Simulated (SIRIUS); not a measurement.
# TlBiSe2 (R-3m) in SIRIUS: a series of runs

Aim: see how the results for TlBiSe2 move with the level of theory and the settings. Levels: LDA, PBEsol. Tasks: single point.

Program: SIRIUS 7.12.0. These are calculated values, not measurements. Logs are shortened: lines on timing, memory, paths and dates and some standing lists are left out, and cuts for length are marked. The log counts tension as positive stress, the text compression.

## 1. Starting point

It takes space group R-3m (No. 166, trigonal). The conventional cell has a = 4.282 Å, b = 4.282 Å, c = 22.755 Å, α = 90.00°, β = 90.00°, γ = 120.00°. Around Bi (site symmetry -3m) lie 6 Se at 2.97 Å. Around Tl (site symmetry -3m) lie 6 Se at 3.28 Å. Se (site symmetry 3m) is surrounded by 3 Bi at 2.97 Å and 3 Tl at 3.28 Å.

The cell comes from a database or a generator and needn't be the stable form of this composition.

## 2. Single point, LDA

Input file sirius.json:

```json
{
  "control": {
    "processing_unit": "cpu",
    "verbosity": 2,
    "num_bands_to_print": 41,
    "print_forces": true,
    "print_stress": true
  },
  "parameters": {
    "electronic_structure_method": "pseudopotential",
    "xc_functionals": ["XC_LDA_X", "XC_LDA_C_PW"],
    "gk_cutoff": 9.3,
    "pw_cutoff": 18.6,
    "ngridk": [3, 3, 3],
    "shiftk": [0, 0, 0],
    "smearing": "fermi_dirac",
    "smearing_width": 0.0018374661,
    "num_bands": 41,
    "num_mag_dims": 0,
    "num_dft_iter": 100,
    "energy_tol": 1e-08,
    "density_tol": 1e-06
  },
  "iterative_solver": {
    "type": "davidson",
    "min_tolerance": 1e-10
  },
  "mixer": {
    "type": "anderson",
    "beta": 0.7,
    "max_history": 8
  },
  "settings": {
    "tol_ne": 1e-10,
    "pseudo_grid_cutoff": 6.5
  },
  "unit_cell": {
    "lattice_vectors": [
      [4.04621392831, 2.336082700709, 14.333536164675],
      [-4.04621392831, 2.336082700709, 14.333536164675],
      [0.0, -4.672165401418, 14.333536164675]
    ],
    "atom_coordinate_units": "lattice",
    "atom_types": ["Bi", "Tl", "Se"],
    "atom_files": {
      "Se": "Se.json",
      "Tl": "Tl.json",
      "Bi": "Bi.json"
    },
    "atoms": {
      "Bi": [
        [0.0, 0.0, 0.0]
      ],
      "Tl": [
        [0.5, 0.5, 0.5]
      ],
      "Se": [
        [0.26119637, 0.26119637, 0.26119637],
        [0.73880363, 0.73880363, 0.73880363]
      ]
    }
  }
}
```

Potentials or basis: PseudoDojo 0.4.1 PBE standard (scalar relativistic).

Launch:

```sh
> upf_to_json Se.upf
> upf_to_json Tl.upf
> upf_to_json Bi.upf
> OMP_NUM_THREADS=4 sirius.scf --input=sirius.json --output=out.json --task=0
```

What it wrote:

```text
[info] SIRIUS version : 7.12.0
[info] number of MPI ranks           : 1
[info] MPI grid                      : 1 1
[info] maximum number of OMP threads : 4
[fft] FFT context for density and potential
[fft] =====================================
[fft]   comm size                             : 1
[fft]   plane wave cutoff                     : 18.6
[fft]   grid size                             : 96 96 96   total : 884736
[fft]   grid limits                           : -47 48   -47 48   -47 48
[fft]   number of G-vectors within the cutoff : 44164
[fft]   local number of G-vectors             : 44164
[fft]   number of G-shells                    : 8070
[fft] FFT context for coarse grid
[fft] =====================================
[fft]   comm size                             : 1
[fft]   plane wave cutoff                     : 18.6
[fft]   grid size                             : 96 96 96   total : 884736
[fft]   grid limits                           : -47 48   -47 48   -47 48
[fft]   number of G-vectors within the cutoff : 44164
[fft]   local number of G-vectors             : 44164
[fft]   number of G-shells                    : 8070
[unit cell] lattice vectors
[unit cell]   a1 :       4.0462139283      2.3360827007     14.3335361647
[unit cell]   a2 :      -4.0462139283      2.3360827007     14.3335361647
[unit cell]   a3 :       0.0000000000     -4.6721654014     14.3335361647
[unit cell] reciprocal lattice vectors
[unit cell]   b1 :       0.7764277197      0.4482707529      0.1461185208
[unit cell]   b2 :      -0.7764277197      0.4482707529      0.1461185208
[unit cell]   b3 :       0.0000000000     -0.8965415059      0.1461185208
[unit cell] unit cell volume :       812.90847440 [a.u.^3]
[unit cell] 1/sqrt(omega)    :         0.03507351
[unit cell] MT volume        :         0.00000000 ( 0.00%)
[unit cell] IT volume        :       812.90847440 (100.00%)
[unit cell] number of atom types : 3
[unit cell] type id : 0 symbol : Bi mt_radius :  14.890000 num_atoms : 1
[unit cell] type id : 1 symbol : Tl mt_radius :  20.310000 num_atoms : 1
[unit cell] type id : 2 symbol : Se mt_radius :  12.130000 num_atoms : 2
[unit cell] total number of atoms : 4
[unit cell] number of symmetry classes : 3
[unit cell] number of PAW atoms : 0
[unit cell] atom id  type id  class id             position                      vector_field
[unit cell] ------------------------------------------------------------------------------------------
[unit cell]      0        0        0      0.00000   0.00000   0.00000      0.00000   0.00000   0.00000
[unit cell]      1        1        1      0.50000   0.50000   0.50000      0.00000   0.00000   0.00000
[unit cell]      2        2        2      0.26120   0.26120   0.26120      0.00000   0.00000   0.00000
[unit cell]      3        2        2      0.73880   0.73880   0.73880      0.00000   0.00000   0.00000
[unit cell] atom id         position (Cartesian, a.u.)
[unit cell] ---------------------------------------------
[unit cell]      0       0.000000    0.000000    0.000000
[unit cell]      1       0.000000    0.000000   21.500304
[unit cell]      2       0.000000    0.000000   11.231603
[unit cell]      3       0.000000    0.000000   31.769006
[unit cell] class id : 0 atom id : 0
[unit cell] class id : 1 atom id : 1
[unit cell] class id : 2 atom id : 2 3
[unit cell] minimum bond length:     5.608130
[unit cell] total number of pseudo wave-functions: 36
[sym] space group number   : 166
[sym] international symbol : R-3m
[sym] Hall symbol          : -R 3 2"
[sym] space group transformation matrix :
[sym]   0.6667 -0.3333 -0.3333
[sym]   0.3333  0.3333 -0.6667
[... 332 lines left out ...]
[diagonalize] ik:    3   -1.411097   -1.411097   -1.411032   -1.411029   -1.411029   -1.411026   -1.410618   -1.410617   -1.410617   -1.410617   -0.535485   -0.535485   -0.534848   -0.534848   -0.534578   -0.152326   -0.152323   -0.099493   -0.090309   -0.089816   -0.088979   -0.088175   -0.087275    0.096825    0.146065    0.162330    0.170725    0.226546    0.244126    0.270862    0.358726    0.392583    0.411609    0.451222    0.455775    0.496027    0.556358    0.577867    0.579770    0.651983    0.662697
[diagonalize] ik:    4   -1.411100   -1.411099   -1.411030   -1.411030   -1.411027   -1.411027   -1.410620   -1.410620   -1.410619   -1.410619   -0.535479   -0.535479   -0.535013   -0.534772   -0.534772   -0.209835   -0.161883   -0.092209   -0.092209   -0.090789   -0.089616   -0.089616   -0.037566    0.084640    0.232741    0.232741    0.238791    0.252631    0.252631    0.278516    0.337285    0.368448    0.368448    0.438383    0.483069    0.483069    0.548926    0.568738    0.568738    0.569662    0.637250
[diagonalize] ik:    5   -1.411098   -1.411098   -1.411031   -1.411030   -1.411028   -1.411027   -1.410619   -1.410619   -1.410617   -1.410616   -0.535846   -0.535071   -0.535050   -0.534714   -0.534652   -0.181629   -0.151951   -0.094775   -0.090932   -0.090482   -0.089390   -0.089369   -0.064936    0.091145    0.165063    0.191353    0.192066    0.223329    0.253938    0.278057    0.340066    0.383878    0.429371    0.432793    0.467291    0.494116    0.497179    0.586159    0.621033    0.635357    0.669220
[find] Charges and magnetic moments
[find] --------------------------------------------------------------------------------
[find] total charge          : 60.000000
[find] Energy
[find] --------------------------------------------------------------------------------
[find] valence_eval_sum               :     -32.47774914
[find] <rho|V^{XC}>                   :     -56.60567834
[find] <rho|E^{XC}>                   :     -88.03226901
[find] <mag|B^{XC}>                   :       0.00000000
[find] <rho|V^{H}>                    :     212.22709226
[find] one-electron contribution      :    -188.09916306 (Ha),    -376.19832612 (Ry)
[find] hartree contribution           :     106.11354613
[find] xc contribution                :     -88.03226901
[find] ewald contribution             :    -214.28369421
[find] PAW contribution               :       0.00000000
[find] smearing (-TS)                 :      -0.00012693
[find] SCF correction                 :      -0.00000397
[find] Total energy                   :    -384.30158412 (Ha),    -768.60316825 (Ry)
[find] Free energy (E-TS)             :    -384.30171105 (Ha),    -768.60342211 (Ry)
[find] band gap (eV)                  :       0.15395327
[find] Efermi                         :       0.30314377
[find] iteration : 14, RMS (target) : 5.3257e-07 (1.0000e-06) , energy difference (target) : 3.1377e-09 (1.0000e-08)
[find] bands are converged : true
[find] iterative solver converged : false
[find] converged after 15 SCF iterations!
[find] Charges and magnetic moments
[find] --------------------------------------------------------------------------------
[find] total charge          : 60.000000
[find] Energy
[find] --------------------------------------------------------------------------------
[find] valence_eval_sum               :     -32.47774914
[find] <rho|V^{XC}>                   :     -56.60567834
[find] <rho|E^{XC}>                   :     -88.03226901
[find] <mag|B^{XC}>                   :       0.00000000
[find] <rho|V^{H}>                    :     212.22709226
[find] one-electron contribution      :    -188.09916306 (Ha),    -376.19832612 (Ry)
[find] hartree contribution           :     106.11354613
[find] xc contribution                :     -88.03226901
[find] ewald contribution             :    -214.28369421
[find] PAW contribution               :       0.00000000
[find] smearing (-TS)                 :      -0.00012693
[find] SCF correction                 :      -0.00000397
[find] Total energy                   :    -384.30158412 (Ha),    -768.60316825 (Ry)
[find] Free energy (E-TS)             :    -384.30171105 (Ha),    -768.60342211 (Ry)
[find] band gap (eV)                  :       0.15395327
[find] Efermi                         :       0.30314377
[ground_state] === stress tensor components [kbar] ===
[ground_state] === stress_kin ===
[ground_state] -54547.518375    0.000000    0.000000
[ground_state]     0.000000-54547.518375    0.000000
[ground_state]     0.000000    0.000000-54542.587896
[ground_state] === stress_har ===
[ground_state] -13766.380075    0.000000    0.000000
[ground_state]     0.000000-13766.380075   -0.000000
[ground_state]     0.000000   -0.000000-10872.152602
[ground_state] === stress_ewald ===
[ground_state] 24800.423891   -0.000000    0.000000
[ground_state]    -0.00000024800.423891   -0.000000
[ground_state]     0.000000   -0.00000027953.308877
[ground_state] === stress_vloc ===
[ground_state]  3920.885380   -0.000000    0.000000
[ground_state]    -0.000000 3920.885380    0.000000
[ground_state]     0.000000    0.000000-2119.321209
[ground_state] === stress_xc ===
[ground_state] -11373.999993    0.000000    0.000000
[ground_state]     0.000000-11373.999993    0.000000
[ground_state]     0.000000    0.000000-11373.999993
[ground_state] === stress_core ===
[ground_state] 18296.135143   -0.000000    0.000000
[ground_state]    -0.00000018296.135143   -0.000000
[ground_state]     0.000000   -0.00000018296.297250
[ground_state] === stress_nonloc ===
[ground_state] 32702.322441    0.000000    0.000000
[ground_state]     0.00000032702.322441    0.000000
[ground_state]     0.000000    0.00000032701.690503
[ground_state] === stress_us_nl ===
[ground_state] 32702.322441    0.000000    0.000000
[ground_state]     0.00000032702.322441    0.000000
[ground_state]     0.000000    0.00000032701.690503
[ground_state] === stress_total ===
[ground_state]    31.868413   -0.000000    0.000000
[ground_state]    -0.000000   31.868413    0.000000
[ground_state]     0.000000    0.000000   43.234932
[ground_state] ==== total Forces in Ha/bohr =====
[ground_state] atom:    0, force:       0.0000000      0.0000000      0.0000000
[ground_state] atom:    1, force:       0.0000000      0.0000000      0.0000000
[ground_state] atom:    2, force:       0.0000000      0.0000000      0.0004908
[ground_state] atom:    3, force:      -0.0000000     -0.0000000     -0.0004908
[ground_state] ==== ultrasoft contribution from Qij =====
[ground_state] atom:    0, force:       0.0000000      0.0000000      0.0000000
[ground_state] atom:    1, force:       0.0000000      0.0000000      0.0000000
[ground_state] atom:    2, force:       0.0000000      0.0000000      0.0000000
[ground_state] atom:    3, force:       0.0000000      0.0000000      0.0000000
[ground_state] ==== non-local contribution from Beta-projector =====
[ground_state] atom:    0, force:       0.0000000      0.0000000      0.0000000
[ground_state] atom:    1, force:       0.0000000      0.0000000      0.0000000
[ground_state] atom:    2, force:       0.0000000      0.0000000      0.1245747
[ground_state] atom:    3, force:      -0.0000000     -0.0000000     -0.1245747
[ground_state] ==== contribution from local potential =====
[ground_state] atom:    0, force:       0.0000000      0.0000000      0.0000000
[ground_state] atom:    1, force:       0.0000000      0.0000000      0.0000000
[ground_state] atom:    2, force:       0.0000000     -0.0000000      6.1326848
[ground_state] atom:    3, force:       0.0000000      0.0000000     -6.1326848
[ground_state] ==== contribution from core density =====
[ground_state] atom:    0, force:       0.0000000      0.0000000      0.0000000
[ground_state] atom:    1, force:       0.0000000      0.0000000      0.0000000
[ground_state] atom:    2, force:       0.0000000      0.0000000     -0.0022834
[ground_state] atom:    3, force:       0.0000000      0.0000000      0.0022834
[ground_state] ==== Ewald forces from ions =====
[ground_state] atom:    0, force:       0.0000000      0.0000000      0.0000000
[ground_state] atom:    1, force:       0.0000000      0.0000000      0.0000000
[ground_state] atom:    2, force:      -0.0000000      0.0000000     -6.2544868
[ground_state] atom:    3, force:       0.0000000      0.0000000      6.2544868
[~DFT_ground_state] local op. applied: 7820
[~DFT_ground_state] evp. work count: 751.882
[~DFT_ground_state] number of iterative solver steps: 368
```

Run time: 1.9 min. Hardware: 4 threads of Intel Xeon at 2.50GHz (Skylake/Cascade Lake), shared host; peak memory 0.77 GiB.

Results:

| Item | Value |
| --- | --- |
| Free energy | -10457.3823 eV |
| Pressure | -3.6 GPa |
| Largest force | 0.025 eV/Å |
| Band gap on the k mesh | 0.15 eV, direct |

Forces on the atoms (eV/Å):
```
Bi   0.000  0.000  0.000
Tl   0.000  0.000  0.000
Se   0.000  0.000  0.025
Se   0.000  0.000 -0.025
```

Levels at points of the mesh, in eV from the valence-band top:
| k point | band 26 | band 27 | band 28 | band 29 | band 30 | band 31 | band 32 | band 33 | band 34 | band 35 |
| --- | --- | --- | --- | --- | --- | --- | --- | --- | --- | --- |
| (0.00, 0.00, 0.00) | -1.87 | -1.87 | -1.23 | -1.23 | 0.00 | 0.15 | 1.66 | 1.66 | 4.98 | 5.52 |

Caveat: the k mesh is coarse (spacing up to 0.57 Å⁻¹), so the values aren't converged; the potentials were made for another functional, which shifts forces and pressure; spin-orbit coupling is left out, which as a rule narrows the gap of such compounds by several tenths of an eV. A hybrid or GW would open this gap; LDA tends to underestimate it.

## 3. Single point, PBEsol

Edit sirius.json of step 2 so:

```diff
@@ -10,3 +10,3 @@
     "electronic_structure_method": "pseudopotential",
-    "xc_functionals": ["XC_LDA_X", "XC_LDA_C_PW"],
+    "xc_functionals": ["XC_GGA_X_PBE_SOL", "XC_GGA_C_PBE_SOL"],
     "gk_cutoff": 9.3,
@@ -38,6 +38,7 @@
     "lattice_vectors": [
-      [4.04621392831, 2.336082700709, 14.333536164675],
-      [-4.04621392831, 2.336082700709, 14.333536164675],
-      [0.0, -4.672165401418, 14.333536164675]
+      [0.268391535253, 0.154955925126, 0.95076529442],
+      [-0.268391535253, 0.154955925126, 0.95076529442],
+      [0.0, -0.309911850253, 0.95076529442]
     ],
+    "lattice_vectors_scale": 15.0757881559,
     "atom_coordinate_units": "lattice",
```

Potentials or basis: PseudoDojo 0.4.1 PBE standard (scalar relativistic).

Launch:

```sh
> upf_to_json Se.upf
> upf_to_json Tl.upf
> upf_to_json Bi.upf
> OMP_NUM_THREADS=4 sirius.scf --input=sirius.json --output=out.json --task=0
```

It took 2.1 min on 4 threads of Intel Xeon at 2.50GHz (Skylake/Cascade Lake), shared host; peak memory 0.73 GiB.

It converged, with:

- Free energy: -10465.1260 eV
- Pressure: -2.0 GPa
- Largest force: 0.011 eV/Å
- Band gap on the k mesh: 0.16 eV, direct

Forces in eV/Å, atoms in the order of the input:
```
Bi   0.000  0.000  0.000
Tl   0.000  0.000  0.000
Se   0.000  0.000 -0.011
Se   0.000  0.000  0.011
```

Stress tensor (GPa, compression positive):
```
-1.64  0.00  0.00
 0.00 -1.64  0.00
 0.00  0.00 -2.64
```

Levels at points of the mesh, in eV from the valence-band top:
```
           k point  band 28  band 29  band 30  band 31  band 32  band 33
(0.00, 0.00, 0.00)    -1.27    -1.27     0.00     0.16     1.66     1.66
```

Caveat: the k mesh is coarse (spacing up to 0.57 Å⁻¹), so the values aren't converged; the potentials were made for another functional, which shifts forces and pressure; spin-orbit coupling is left out, which as a rule narrows the gap of such compounds by several tenths of an eV. A hybrid or GW would open this gap; PBEsol tends to underestimate it.
